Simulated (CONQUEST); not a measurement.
The system is PbF2 (Fluorocronite).

```
Pb F
1.0
     4.19125    0.00000    0.00000
     0.00000    4.19125    0.00000
     0.00000    0.00000    5.92732
Pb F
2 4
Direct
  0.00000 0.00000 0.00000
  0.50000 0.50000 0.50000
  0.00000 0.50000 0.25000
  0.50000 0.00000 0.75000
  0.00000 0.50000 0.75000
  0.50000 0.00000 0.25000
```

* Program: CONQUEST 1.3
* Task: single point
* Functional: PBE
* Potentials or basis: PseudoDojo NC PBE, DZP, grid cutoff 150 Ha
* k mesh: 6 × 6 × 5
* Occupations: fermi-dirac, width 0.05 eV
* Spin: no spin polarisation

On this cell: pressure 2.6 GPa; largest force zero by symmetry; band gap on the k mesh 4.41 eV.

The same run follows on a disturbed copy (atoms moved at random, drawn with an rms of 0.05 Å):

```
Pb F
1.0
     4.19125    0.00000    0.00000
     0.00000    4.19125    0.00000
     0.00000    0.00000    5.92732
Pb F
2 4
Direct
  0.49314 0.49133 0.49107
  0.99314 0.99133 0.99107
  0.00789 0.50396 0.24768
  0.50789 0.00396 0.74767
  0.49962 0.00776 0.25742
  0.99962 0.50776 0.75742
```

Q: What changes?

A: The energy moves by +6.8 meV/atom; pressure 2.9 GPa; largest force 0.306 eV/Å; band gap on the k mesh 4.37 eV.

Forces in eV/Å, atoms in the order of the input:
```
Pb   0.123  0.196  0.201
Pb   0.123  0.196  0.201
F   -0.154 -0.032  0.037
F   -0.154 -0.032  0.037
F    0.034 -0.159 -0.242
F    0.034 -0.159 -0.242
```

Caveats: the box holds several primitive cells, so bands are folded and the points are those of the box's own zone; spin-orbit coupling is left out, which as a rule narrows the gap of such compounds by several tenths of an eV; an odd mesh through Γ misses points on the zone boundary, where band edges often lie; the basis of atomic orbitals isn't converged, which shifts pressures, moduli and gaps; the run breaks the cell's symmetry a little (some runs).

Of two timed runs behind this (PBE single point), the shorter took 49 s of wall time and the longer 51 s, on one thread of AMD EPYC 9R45 (Zen 5). Launch command: `Conquest`. The hosts were shared, so the times are rough.
